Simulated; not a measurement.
## Li₄H₆Ru: gradients before and after relaxing the atoms

Start: a computed structure from the Materials Project (it need not be an observed phase), taken as it stands.

Space group R-3c:H (No. 167); a = 8.0898, c = 9.8599 Å, γ = 120.00°.

| site | Wyckoff | site symmetry | x | y | z |
| --- | --- | --- | --- | --- | --- |
| Li1 | 6a | 32 | 0.0000 | 0.0000 | 0.2500 |
| Li3 | 18e | .2 | 0.0514 | 0.7181 | 0.5833 |
| H | 36f | 1 | 0.1484 | 0.1888 | 0.3994 |
| Ru | 6b | -3. | 0.0000 | 0.0000 | 0.5000 |

One atom of each set is listed; the run and its k-mesh use a cell of 22 atoms with edges of 5.71, 5.71, 5.71 Å.

Level of theory: DFT, PBE, plane waves and PAW, scalar-relativistic, 420 eV cutoff, Γ-centred 6×6×6 k-points, Fermi–Dirac smearing 0.05 eV.

The largest force at the start is 0.076 eV/Å. Relaxing the ions at fixed cell moves them by 0.019 Å at most (atom 7, Li) and 0.011 Å rms.

```json
{"site": "Li1", "moved (Å)": "0.000", "first shell before": "6 H at 2.03 Å", "first shell after": "6 H at 2.03 Å", "V_zz before (10²¹ V/m²)": "-0.35", "η before": "0.00"}
{"site": "Li3", "moved (Å)": "0.019", "first shell before": "8 H at 2.10–2.30 Å", "first shell after": "8 H at 2.10–2.29 Å", "V_zz before (10²¹ V/m²)": "-0.28", "η before": "0.22"}
{"site": "H", "moved (Å)": "0.008", "first shell before": "1 Ru at 1.71 Å, 3 Li at 2.03–2.13 Å; also 2 Li at 2.27–2.30 Å", "first shell after": "1 Ru at 1.72 Å, 3 Li at 2.03–2.14 Å; also 2 Li at 2.29 Å", "V_zz before (10²¹ V/m²)": "0.92", "η before": "0.10"}
{"site": "Ru", "moved (Å)": "0.000", "first shell before": "6 H at 1.71 Å", "first shell after": "6 H at 1.72 Å", "V_zz before (10²¹ V/m²)": "1.71", "η before": "0.00"}
```

Question: What are V_zz and η after the relaxation?

Answer: 

```csv
site,V_zz after,η after,change of V_zz
Li1,-0.35,0.00,0.00
Li3,-0.28,0.22,0.00
H,0.90,0.10,-0.02
Ru,1.71,0.00,0.00
```

No V_zz moves by more than 0.03. In per cent, |V_zz| changes by -2 on H, 0 on Ru (all sites that start above 0.5).

Without spin–orbit coupling (the program notes it for Ru) the gradients can shift by some per cent, and by up to a factor of two, as the program warns. With these PAW files V_zz is typically within 2 to 3 % of all-electron values, but misses above 10 % occur on Li, Ru.

Of two timed runs behind this (inputs of 22 atoms), the shorter took 20 s of wall time and the longer 43 s, on one thread of Arm Neoverse V2. Launch command: `dft run input.yaml --threads 1 --pin off --max-ram 2560MiB --backend cpu --events-out ev --progress --plain --runs-dir out`. The hosts were shared, and the program was a development build.
